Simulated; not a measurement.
SiO2, 12 atoms in the cell. It takes space group P2_1 (No. 4, monoclinic). The conventional cell has a = 5.187 Å, b = 8.465 Å, c = 5.227 Å, α = 90.00°, β = 119.22°, γ = 90.00°. Si (site symmetry 1) is surrounded by 4 O at 1.61 to 1.62 Å. Around Si (site symmetry 1) lie 4 O at 1.61 to 1.62 Å. O (site symmetry 1) is surrounded by 2 Si at 1.61 Å. O (site symmetry 1) has 2 Si at 1.62 Å as nearest neighbours. Around O (site symmetry 1) lie 2 Si at 1.62 Å. O (site symmetry 1) is surrounded by 2 Si at 1.62 Å. The cell comes from a database or a generator and needn't be the stable form of this composition.

* Program: an electronic-structure code
* Task: single point
* Functional: PBE
* Potentials or basis: all-electron LAPW, scalar-relativistic
* Cutoff: 509 eV (chosen from the basis error)
* Basis error allowed: 0.002 eV/atom
* k mesh: 4 × 2 × 4
* Occupations: fermi-dirac, width 0.03 eV
* Spin: no spin polarisation

Potentials or basis: all-electron LAPW, scalar-relativistic.

Run with:

```bash
$ dft run input.yaml --threads 8 --pin off --max-ram 24576MiB --backend cpu --events-out ev --progress --plain --runs-dir out
```

Hardware: 8 threads of Intel(R) Xeon(R) 6975P-C (Granite Rapids), with other jobs on the host.

Estimate the wall time of this run.

Wall time 35 s on 8 threads of Intel(R) Xeon(R) 6975P-C (Granite Rapids), on a shared host, peak memory 2.1 GiB. Counts: scf iterations 9, plane waves 5259, k points 20, bands 68.
